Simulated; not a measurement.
The cell is Ta2O5 (Cmmm) from a database of computed structures; cell and atoms were relaxed with r2SCAN. It is orthorhombic, Cmmm (No. 65); conventional cell a = 3.838 Å, b = 13.034 Å, c = 3.858 Å, 13.78 Å³ an atom. Around Ta lie 6 O at 1.90–2.21 Å; around O lie 2 Ta at 1.93 Å; around O lie 3 Ta at 1.99–2.21 Å; around O lie 2 Ta at 1.90 Å.

```cif
data_structure
_symmetry_space_group_name_H-M 'P 1'
_symmetry_Int_Tables_number 1
_cell_length_a 3.8380
_cell_length_b 3.8579
_cell_length_c 6.7936
_cell_angle_alpha 90.000
_cell_angle_beta 106.407
_cell_angle_gamma 90.000
_cell_volume 96.49
loop_
_atom_site_label
_atom_site_type_symbol
_atom_site_fract_x
_atom_site_fract_y
_atom_site_fract_z
_atom_site_occupancy
Ta1 Ta 0.64572 0.00000 0.79143 1
Ta2 Ta 0.35428 0.00000 0.20857 1
O1 O 0.64949 0.50000 0.79895 1
O2 O 0.35051 0.50000 0.20105 1
O3 O 0.18511 0.00000 0.87021 1
O4 O 0.81489 0.00000 0.12979 1
O5 O 0.50000 0.00000 0.50000 1
```

4 runs of a PAW code on this cell differ in the functional (and in the settings that go with it). Levels are in eV from each run's valence top; v1 is the last filled band, c1 the first empty one.

Run A, mean stress -1.0 GPa (compression positive):
```tsv
point	v2	v1	c1	c2
Γ	-0.64	-0.54	4.45	4.90
Y	-0.80	-0.72	4.41	4.94
C₀	-0.92	-0.73	4.73	5.62
Z	-1.81	-0.32	6.75	8.02
```

Run B, mean stress 0.0 GPa (compression positive):
```tsv
point	v2	v1	c1	c2
Γ	-0.63	-0.60	2.72	3.12
Y	-0.78	-0.77	2.69	3.16
C₀	-0.93	-0.77	2.97	3.74
Z	-1.69	-0.32	4.84	5.98
```

Run C, mean stress -1.0 GPa (compression positive):
```tsv
point	v2	v1	c1	c2
Γ	-0.66	-0.55	3.69	4.13
Y	-0.82	-0.74	3.65	4.18
C₀	-0.92	-0.74	3.97	4.84
Z	-1.81	-0.32	5.97	7.22
```

Run D, mean stress +5.2 GPa (compression positive):
```tsv
point	v2	v1	c1	c2
Γ	-0.59	-0.58	2.30	2.70
Y	-0.76	-0.73	2.27	2.75
C₀	-0.92	-0.76	2.56	3.34
Z	-1.64	-0.31	4.40	5.55
```

Problem. Match the runs to PBE, r2SCAN, HSE06, PBE0.

Solution. A is PBE0, B is r2SCAN, C is HSE06, D is PBE. In order of the gap: PBE 2.27, r2SCAN 2.69, HSE06 3.65, PBE0 4.41 eV. The stress vanishes for r2SCAN, which relaxed the cell.

No spin polarisation and no zero-point or thermal motion.

No spin-orbit coupling is included; it can move band edges with weight on the heavy atoms by tenths of an eV.

The stress of a hybrid is loosely converged in these runs.

The meshes of the hybrids are coarse, so their gaps aren't converged to the digits shown.

Wall times with 7 atoms in the input: PBE band structure, 9.9 s; PBE relaxation, 22 s; r2SCAN single point, 25 s; r2SCAN relaxation, 41 s; PBE0 single point, 88 s; HSE06 single point, 90 s. They ran on 4 threads of Arm Neoverse V1. Launch command: `dft run input.yaml --threads 4 --pin off --max-ram 6451MiB --backend cpu --events-out ev --progress --plain --runs-dir out`. This isn't a like-for-like benchmark. The hosts were shared, and the program was a development build.
